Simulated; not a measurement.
Li$_{2}$GeTeO$_{6}$: reading a single point

```xyz
10
Lattice="2.5070 4.3422 0.0000 -2.5070 4.3422 0.0000 0.0000 -2.8948 4.7955" Properties=species:S:1:pos:R:3 pbc="T T T"
Li    0.0000    0.0000    4.3399
Li    0.0000    0.0000    0.4651
Ge    0.0000    2.8948    2.4986
Te    0.0000    5.7896    2.3059
O     0.6418    4.3711    3.4767
O    -1.5994    2.7124    3.4767
O     0.9577    1.6008    3.4767
O    -0.8824    1.6269    1.3188
O     1.5393    2.7645    1.3188
O    -0.6568    4.2930    1.3188
```

The numbers come from plane-wave PAW DFT: PBE, no spin polarisation, 420 eV, 6×6×6 Γ-centred k points, fermi-dirac occupations (width 0.1 eV). Nothing was relaxed.

Question: How is the charge shared?

Answer: Bader charges in e: Li +0.91, Ge +2.39, Te +3.27, O -1.25. In the mean Te gives up most and O takes most.

Question: What do density and ELF say about some of the short contacts?

Answer: Ge–O at 1.88 Å: least valence density 0.81 e/Å³ and ELF 0.42 there. Te–O at 1.91 Å: least valence density 1.00 e/Å³ and ELF 0.45 there. Li–O at 2.04 Å: least valence density 0.15 e/Å³ and ELF 0.03 there, a closed-shell (ionic or weak) contact. Both are smooth PAW fields, read partly inside the augmentation spheres.

Question: Which atom feels the largest force, and which way?

Answer: The largest is on O8 (and as large on other atoms): 0.76 eV/Å, components (0.60, -0.04, -0.47). It makes 169° with the line to a nearest neighbour, Te4 at 1.91 Å, pointing away from it.

Question: Metal or insulator? Give the gap.

Answer: The gap is 3.53 eV, indirect (the least direct gap found is 3.70 eV). A semilocal functional usually gives too small a gap.

Origin: a database entry at a rescaled volume. Caveats: no spin-orbit coupling, which can shift this gap by tenths of an eV.

Time and hardware: the run behind this (10 atoms in its input) took 2.1 min of wall time on one thread (processor not recorded). The program was a development build.
